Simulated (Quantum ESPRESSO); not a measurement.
The system is LaN.

```xyz
4
Lattice="4.4585 0.0000 0.0000 0.0000 4.4585 0.0000 0.0000 0.0000 3.7561" Properties=species:S:1:pos:R:3 pbc="T T T"
La    0.0000    2.2292    2.7739
La    2.2292    0.0000    0.9822
N     0.0000    0.0000    0.0000
N     2.2292    2.2292    0.0000
```

The cell comes from a database or a generator and needn't be the stable form of this composition.

Base run:

```yaml
Program: Quantum ESPRESSO 7.5
Functional: WC
Potentials_or_basis: GBRV 1.5 PBE
Cutoff: 612 eV
Density_cutoff: 4898 eV
k_mesh: 6 × 6 × 6, shifted
Occupations: fermi-dirac, width 0.05 eV
Spin: no spin polarisation
```

Its results: pressure -3.2 GPa; largest force 0.082 eV/Å; electronic dielectric tensor (diagonal) 10.72, 10.72, 7.54.

Q: The run is repeated on the same cell with these changes: functional from WC to LDA; potentials or basis from GBRV 1.5 PBE to GBRV 1.5 LDA. What comes out?

A: Pressure -6.3 GPa; largest force 0.223 eV/Å; electronic dielectric tensor (diagonal) 10.69, 10.69, 7.55.

Caveats: the cell is more than 3 GPa from zero pressure, which shifts response properties; the potentials were made for another functional, which shifts forces and pressure (some runs).

Of two timed runs behind this (inputs of 4 atoms), the shorter took 14 min of wall time and the longer 18 min, on one thread of Intel Xeon at 2.5 GHz (Skylake/Cascade Lake). The hosts were shared with other jobs.
